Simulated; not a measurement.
## Notes on Nb5SiSn2

```yaml
crystal:
  lattice:
    - [0.00000, 0.00000, 5.21728]
    - [5.35182, -5.35182, 2.60864]
    - [5.35182, 5.35182, -2.60864]
  atoms:
    - { symbol: Sn, position: [0.66830, 0.50000, 0.83660] }
    - { symbol: Sn, position: [0.16830, 0.16340, 0.50000] }
    - { symbol: Sn, position: [0.33170, 0.50000, 0.16340] }
    - { symbol: Sn, position: [0.83170, 0.83660, 0.50000] }
    - { symbol: Nb, position: [0.21346, 0.85692, 0.28384] }
    - { symbol: Nb, position: [0.07038, 0.71616, 0.85692] }
    - { symbol: Nb, position: [0.78654, 0.14308, 0.71616] }
    - { symbol: Nb, position: [0.92962, 0.28384, 0.14308] }
    - { symbol: Nb, position: [0.28654, 0.28384, 0.85692] }
    - { symbol: Nb, position: [0.42962, 0.85692, 0.71616] }
    - { symbol: Nb, position: [0.71346, 0.71616, 0.14308] }
    - { symbol: Nb, position: [0.57038, 0.14308, 0.28384] }
    - { symbol: Nb, position: [0.75000, 0.50000, 0.50000] }
    - { symbol: Nb, position: [0.25000, 0.50000, 0.50000] }
    - { symbol: Si, position: [0.25000, 0.00000, 0.00000] }
    - { symbol: Si, position: [0.75000, 0.00000, 0.00000] }
```

The numbers come from plane-wave PAW DFT: PBE, no spin polarisation, 420 eV, 7×7×7 Γ-centred k points, fermi-dirac occupations (width 0.1 eV). Nothing was relaxed.

(1) What is the formation energy?

(2) What do density and ELF say about some of the short contacts?

(3) What happens at the Fermi level?

(4) Where is the largest force?

(5) How is the charge shared?

(6) What does the stress say?

Origin: a database entry at a rescaled volume.

Answers

(1) -0.33 eV an atom against the elements' usual phases (free molecules for gases, crystals otherwise, with no correction for O₂ or N₂), so it is bound against them; other compounds may still compete. Relaxing would lower it.

(2) Nb–Nb at 2.61 Å: least valence density 0.49 e/Å³ and ELF 0.35 there. Sn–Nb at 2.84 Å: least valence density 0.29 e/Å³ and ELF 0.28 there. Si–Si at 2.61 Å is left out, since its least density falls inside a PAW sphere. Nb–Si at 2.74 Å is left out, since its least density falls inside a PAW sphere. These are pseudo-fields; inside the PAW spheres they differ from the all-electron ones.

(3) It is a metal, with about 9 states/eV a cell as the mean within 0.25 eV of the Fermi level, mostly Nb d (84 %).

(4) The largest is on Nb8 (and as large on other atoms): 0.29 eV/Å, components (-0.27, 0.10, 0.00). It makes 29° with the line to a nearest neighbour, Si15 at 2.74 Å, pointing towards it.

(5) Bader charges in e: Nb +0.38 to +0.59, Si -1.00, Sn -0.87. In the mean Nb gives up most and Si takes most.

(6) The pressure is -3.5 GPa (compression positive), so with the atoms held at these fractions the cell would first shrink.

Time and hardware: the run behind this (16 atoms in its input) needed 3.7 min of wall time on one thread of Intel Xeon Platinum 8375C (Ice Lake). The command was `dft run input.yaml --threads 1 --pin off --max-ram 2560MiB --backend cpu --events-out ev --progress --plain --runs-dir out`. The host was shared with other jobs. The program was a development build.
